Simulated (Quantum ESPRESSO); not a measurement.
TiAs:

```
As Ti
1.0
     3.68019    0.00000    0.00000
    -1.84009    3.18714    0.00000
     0.00000    0.00000    6.02367
As Ti
2 2
Direct
  0.33333 0.66667 0.25000
  0.66667 0.33333 0.75000
  0.00000 0.00000 0.00000
  0.00000 0.00000 0.50000
```

The cell is a database's computed one.

```yaml
Program: Quantum ESPRESSO 7.5
Task: single point
Functional: PBEsol
Potentials_or_basis: GBRV 1.5 PBEsol
Cutoff: 612 eV
Density_cutoff: 4898 eV
k_mesh: 8 × 8 × 5
Occupations: fermi-dirac, width 0.05 eV
Spin: no spin polarisation
```

On this cell: pressure -3.2 GPa; largest force under 0.003 eV/Å; band gap on the k mesh none (metal or under the smearing width).

The same run follows on a disturbed copy (atoms moved at random, drawn with an rms of 0.05 Å):

```xyz
4
Lattice="3.6802 0.0000 0.0000 -1.8401 3.1871 0.0000 0.0000 0.0000 6.0237" Properties=species:S:1:pos:R:3 pbc="T T T"
As    0.0400    2.1339    1.4846
As    1.8641    1.1089    4.5370
Ti   -0.0194   -0.0221   -0.0149
Ti    0.0015    0.0215    2.9072
```

Task: What does the disturbed cell give?

Result: The energy (extrapolated to zero smearing) moves by +20.1 meV/atom; pressure -2.5 GPa; largest force 0.962 eV/Å; band gap on the k mesh none (metal or under the smearing width).

Forces in eV/Å, atoms in the order of the input:
```
As  -0.431 -0.052 -0.180
As  -0.188 -0.394 -0.635
Ti   0.410  0.467 -0.124
Ti   0.209 -0.022  0.939
```

Stress tensor (GPa, compression positive):
```
-3.56  0.48  0.06
 0.48 -2.50  0.15
 0.06  0.15 -1.58
```

Of two timed runs behind this (PBEsol single point; inputs of 4 atoms), the shorter took 31 s of wall time and the longer 94 s, on 2 MPI ranks of Arm Neoverse V1 or Arm Neoverse V2. Launch command of the longer: `OMP_NUM_THREADS=1 mpirun -n 2 pw.x -nk 2 -in pw.in > pw.out`. The hosts were shared with other jobs, which can slow a run.
